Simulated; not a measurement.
# LaRuSi (LaSiRu-type): response to moved atoms and strain, part 2 of 2

Aim: move atoms of LaRuSi (LaSiRu-type) or strain its cell, and read the forces, the stress and the rise in energy.

DFT r²SCAN, scalar-relativistic, plane waves, PAW. The steps go on from the part before.

## (4) All atoms moved at random (σ = 0.06 Å), cell strained at random (1 %)

Contents of input.yaml:

```yaml
crystal:
  lattice:
    - [4.1712091296, -0.0248564048, -0.0044338798]
    - [-0.0248564048, 4.2530965542, 0.0302411674]
    - [-0.0075089905, 0.0512148845, 7.1573173609]
  atoms:
    - { symbol: La, position: [0.4983319347, -0.009188204, 0.6762412417] }
    - { symbol: La, position: [0.0063061433, 0.4799944266, 0.3161740092] }
    - { symbol: Si, position: [0.4913657576, 0.0228569317, 0.1603846149] }
    - { symbol: Si, position: [0.0251332432, 0.5015482509, 0.8360182496] }
    - { symbol: Ru, position: [-0.0143963789, -0.0005110204, 0.0053112463] }
    - { symbol: Ru, position: [0.4932593, 0.5052996152, 0.0058706382] }
basis:
  ecutwfc: 500
  ecutrho_ratio: 4
kpoints:
  mp_grid: { grid: [8, 8, 4] }
hamiltonian:
  xc: r2scan
scf:
  occupations: { method: gaussian, width: 0.05 }
output:
  forces: true
  stress: true
  eigenvalues: true
```

On the command line:

```sh
$ dft run input.yaml --threads 4 --pin off --max-ram 8192MiB --backend cpu --events-out ev --progress --plain --runs-dir out
```

What it wrote:

```text
Warning: RAYON_NUM_THREADS=4 ignored (pool sized by the plan → 4); use --threads N
Engine: dft, aarch64-unknown-linux-gnu
Pseudopotentials: kind: paw
Pseudopotential: La, paw, valence charge 11, recommended cutoff 500 eV (meta_gga), La.paw
Pseudopotential: Si, paw, valence charge 4, recommended cutoff 500 eV (meta_gga), Si.paw
Pseudopotential: Ru, paw, valence charge 16, recommended cutoff 500 eV (meta_gga), Ru.paw
Functional definition: r2SCAN
  parameter k0 = 0.174
  parameter k1 = 0.065
  parameter a1 = 4.9479
  exchange = r2scan_x(k0 = k0, k1 = k1, a1 = a1)
  correlation = r2scan_c
Crystal: 6 atoms, lattice volume = 126.964 Å³
Basis set: ecut = 500 eV, 3211 PW (Γ), exchange–correlation on 128×128×216 points (64 copies of the dense FFT grid, shifted against one another)
Bands: 38, of which v1, the nominal top of the filled ones, is band 31 counted from 1 (30 counted from 0)
Symmetry: 1 space group operations
Space group: P1 (ITA 1), of the structure as read, at distance tolerance 5.0e-5 Å
k-points: 132 of 256 (time reversal used)
Non-local potential: La, projectors of the file, l = 0: 3, l = 1: 2, l = 2: 2, l = 3: 3
Non-local potential: Si, projectors of the file, l = 0: 2, l = 1: 2, l = 2: 2
Non-local potential: Ru, projectors of the file, l = 0: 3, l = 1: 2, l = 2: 2, l = 3: 1
PAW form: soft (Blöchl's): semilocal exchange-correlation on the pseudo side does not see the compensation charge
PAW frozen core: La, regenerated for the run's functional (the file was generated under x = pbe(κ = 0.804, μ = 0.2195149727645171), c = pbe(β = 0.06672455060314922))
PAW frozen core: Si, regenerated for the run's functional (the file was generated under x = pbe(κ = 0.804, μ = 0.2195149727645171), c = pbe(β = 0.06672455060314922))
PAW frozen core: Ru, regenerated for the run's functional (the file was generated under x = pbe(κ = 0.804, μ = 0.2195149727645171), c = pbe(β = 0.06672455060314922))
PAW one-centre angular grid: La, 974 points (default); XC on 160 Gauss nodes
PAW one-centre angular grid: Si, 302 points (default); XC on 160 Gauss nodes
PAW one-centre angular grid: Ru, 590 points (default); XC on 160 Gauss nodes
Initial density: superposition of atomic densities (neutral atoms: chi_scale 0, normalization atom), corrected by the library's trained network
Initial wavefunctions: pseudopotential atomic-orbital guess
Functional: x = r2scan, c = r2scan; τ floored in thin density (d = 2e-4 eV/Å³)
SCF iter   1: F=—  HF=-25593.602461 eV  |F-HF|=—  |Δ(HF+E_count)|=         —  Δρ=9.70e-3  dr2=2.94e-1  dr2_τ=6.13e-2  ethr=1.77e-3  ⟨swp⟩=7.2  Hψ=22364  notcnv=0  defer=9
preconditioner: auto → Kerker (q_TF=auto, 2.421 Å⁻¹)  [metal: Δε(μ)=0.012 eV  Ē_g=8.870 eV  σ=0.050 eV  W_gap=0.13  n_scr=36 (ndim 8)  ℏωp=21.4 eV  f_vac=0.000  D(μ)=2.76/eV (n_scr^D=16)]
SCF iter   2: F=—  HF=-25593.717862 eV  |F-HF|=—  |Δ(HF+E_count)|=   1.15e-1  Δρ=5.25e-3  dr2=6.17e-2  dr2_τ=4.72e-3  ethr=4.74e-4  ⟨swp⟩=4.2  Hψ=10239  notcnv=0  defer=276
SCF iter   3: F=—  HF=-25593.711926 eV  |F-HF|=—  |Δ(HF+E_count)|=   5.94e-3  Δρ=1.93e-3  dr2=1.99e-2  dr2_τ=9.03e-4  ethr=9.95e-5  ⟨swp⟩=4.4  Hψ=8527  notcnv=0  defer=276
SCF iter   4: F=—  HF=-25593.710746 eV  |F-HF|=—  |Δ(HF+E_count)|=   1.18e-3  Δρ=8.22e-4  dr2=1.43e-3  dr2_τ=1.16e-4  ethr=3.21e-5  ⟨swp⟩=3.1  Hψ=6666  notcnv=0  defer=276
SCF iter   5: F=—  HF=-25593.710995 eV  |F-HF|=—  |Δ(HF+E_count)|=   2.50e-4  Δρ=1.02e-3  dr2=2.80e-3  dr2_τ=2.52e-4  ethr=2.31e-6  ⟨swp⟩=2.9  Hψ=10284  notcnv=0  defer=276
SCF iter   6: F=—  HF=-25593.710790 eV  |F-HF|=—  |Δ(HF+E_count)|=   2.06e-4  Δρ=2.25e-4  dr2=3.37e-4  dr2_τ=5.58e-6  ethr=2.31e-6  ⟨swp⟩=2.0  Hψ=6394  notcnv=0  defer=276
SCF iter   7: F=—  HF=-25593.710789 eV  |F-HF|=—  |Δ(HF+E_count)|=   3.83e-7  Δρ=1.41e-4  dr2=8.09e-5  dr2_τ=1.94e-6  ethr=5.44e-7  ⟨swp⟩=2.0  Hψ=6382  notcnv=0  defer=276
SCF iter   8: F=—  HF=-25593.710785 eV  |F-HF|=—  |Δ(HF+E_count)|=   4.68e-6  Δρ=4.94e-5  dr2=8.27e-6  dr2_τ=3.66e-8  ethr=1.30e-7  ⟨swp⟩=1.8  Hψ=5355  notcnv=0  defer=276
SCF iter   9: F=—  HF=-25593.710785 eV  |F-HF|=—  |Δ(HF+E_count)|=   8.18e-7  Δρ=1.12e-5  dr2=5.48e-7  dr2_τ=4.74e-9  ethr=1.33e-8  ⟨swp⟩=2.7  Hψ=7720  notcnv=0  defer=276
SCF iter  10: F=-25593.710785 eV  HF=-25593.710785 eV  |F-HF|=5.35e-9  |Δ(HF+E_count)|=   5.92e-8  Δρ=3.04e-6  dr2=1.98e-8  dr2_τ=9.67e-10  ethr=1.61e-10  ⟨swp⟩=14.8  Hψ=29285  notcnv=0
SCF 1 converged in 10 iterations: F = -25593.710785 eV  dr2 = 1.98e-8
SCF converged after 10 iterations
Free energy (F): -25593.710785 eV
Harris-Foulkes:  -25593.710785 eV  (|F-HF|=5.35e-9)
Internal energy: -25593.706868 eV  (E = F + TS)
E sigma→0 (E₀):  -25593.708827 eV
Entropy (-TS):   -0.003917 eV (-0.653 meV/atom)
Fermi energy:    13.614698 eV
--- Per-component energies (eV) ---
  E_band       = -411.137122
  E_kinetic    = 1507.736118
  E_local      = -6330.387439  (includes V_loc(G=0)·N_el)
  E_nonlocal   = 924.792695
  E_hartree    = 2489.870572
  E_xc         = -741.038235
  E_vxc        = -962.275905  (∫ρ·V_xc dr)
  E_paw        = -18873.373323  (= ΣΔE_a)
  E_vpaw       = -589.442058  (= ΣTr[D̂ρ^β])
  E_aug_tail   = 0.000196  (compensation charges beyond the density's cutoff)
  E_vtau       = 58.690199  (kinetic-family band-sum trace: ∫τ·v_τ [+ j·A + Jᵃ·Aᵃ] dr)
  E_ewald      = -4570.669699
  E_core_change = -0.637752  (= ΣΔE_core)
  E_smearing   = -0.003917  (= −TS)
  E_closure    = 0.000000  (closes the sum)
  Σ components = -25593.710785   (vs F -25593.710785, Δ=0.00e0)
--- Forces (eV/Å), atoms counted from 1 ---
  atom   1  La     0.23149799     0.29463005     0.32336590
  atom   2  La    -0.19415138     0.58643106     0.12706325
  atom   3  Si    -0.00890324    -1.33267823     0.51500616
  atom   4  Si    -1.46711332    -0.12150895     0.02049502
  atom   5  Ru     0.57514957     0.07517674    -0.69750930
  atom   6  Ru     0.86351640     0.49795631    -0.28841534
  max |Σ_I F_I| component: 6.98e-6 eV/Å
--- Stress (GPa, compression-positive) ---
        4.614148       1.112594       1.095370
        1.112594       1.354940      -1.292927
        1.095370      -1.292928       1.331294
  P = ⅓ Tr σ = 2.4335 GPa (24.335 kbar)
--- Band table (eV; the first three rows and the last of 132) ---
  k-point 0: bands = ["-60.6787", "-60.6396", "-30.1176", "-30.1065", "-29.9397", "-29.8765", "-29.8445", "-29.8006", "-20.0309", "-19.8392", "-3.6194", "-3.3531", "-3.3140", "-3.1803", "-3.1057", "-3.0858", "3.9703", "5.1383", "8.7562", "9.3820", "9.4678", "9.7204", "9.7544", "10.9498", "11.3784", "11.5116", "13.0755", "13.2281", "13.3379", "13.4511", "14.0538", "14.3095", "14.5101", "14.9608", "15.5679", "15.6876", "15.8109", "15.8363"]
  k-point 1: bands = ["-60.6787", "-60.6396", "-30.1176", "-30.1065", "-29.9397", "-29.8764", "-29.8445", "-29.8006", "-20.0292", "-19.8409", "-3.5834", "-3.3587", "-3.3199", "-3.2262", "-3.1018", "-3.0807", "4.0966", "5.1533", "8.6752", "9.2993", "9.3875", "9.5062", "9.7556", "11.0432", "11.3627", "11.5091", "13.1416", "13.2121", "13.2897", "13.3531", "13.3946", "14.6755", "14.9575", "15.3006", "15.5167", "15.6070", "15.8837", "15.9343"]
  k-point 2: bands = ["-60.6787", "-60.6396", "-30.1176", "-30.1064", "-29.9397", "-29.8765", "-29.8445", "-29.8006", "-20.0275", "-19.8426", "-3.5341", "-3.3649", "-3.3256", "-3.2861", "-3.0972", "-3.0752", "4.2399", "5.1563", "8.6629", "8.9022", "9.3840", "9.4970", "9.7566", "11.1463", "11.3459", "11.5335", "12.7913", "13.1949", "13.2601", "13.3053", "13.4460", "14.9543", "15.0424", "15.3272", "15.4009", "15.8676", "16.0160", "16.0395"]
  k-point 131: bands = ["-60.6647", "-60.6531", "-30.1576", "-30.1286", "-29.9191", "-29.8592", "-29.8294", "-29.8080", "-19.9821", "-19.8118", "-3.6566", "-3.6464", "-3.3771", "-3.3517", "-3.3336", "-3.2426", "5.4646", "5.5225", "8.3933", "8.4485", "10.7134", "10.8215", "11.0468", "11.0995", "11.4337", "11.4897", "12.0192", "12.1757", "12.5796", "12.6684", "12.9608", "13.0065", "14.7109", "14.8168", "15.4061", "15.5770", "16.0587", "16.0904"]
```

It took 43 s on 4 threads of Arm Neoverse V2, shared host; peak memory 1 GiB.

This gives: volume 21.161 Å³/atom, pressure 2.43 GPa, no gap.

Forces on the atoms, as numbers:

```
atom  x (eV/Å)  y (eV/Å)  z (eV/Å)
 La1     0.231     0.295     0.323
 La2    -0.194     0.586     0.127
 Si3    -0.009    -1.333     0.515
 Si4    -1.467    -0.122     0.020
 Ru5     0.575     0.075    -0.698
 Ru6     0.864     0.498    -0.288
```

## (5) The distortions side by side

This closing draws on all 2 parts.

| change | change of free energy (meV/atom) | largest force (eV/Å) | largest change of stress (GPa) |
| --- | --- | --- | --- |
| atom 4 (Si) moved 0.02 Å along y | 0.36 | 0.216 | 0.19 |
| strain e3 = -0.02, atoms carried along | 4.96 | 0.354 | 3.69 |
| all atoms moved at random (σ = 0.06 Å), cell strained at random (1 %) | 46.16 | 1.472 | 4.60 |

Moving atom 4 by 0.02 Å meets a restoring force of 0.216 eV/Å along the move, a force constant of about 10.8 eV/Å². The strain e3 = -0.02 changes that stress component by +3.69 GPa (compression positive), a ratio of 185 GPa; that is a secant over a finite strain with the atoms carried along, not the elastic constant. No change lowers the energy by more than 0.5 meV/atom; other distortions weren't tried.
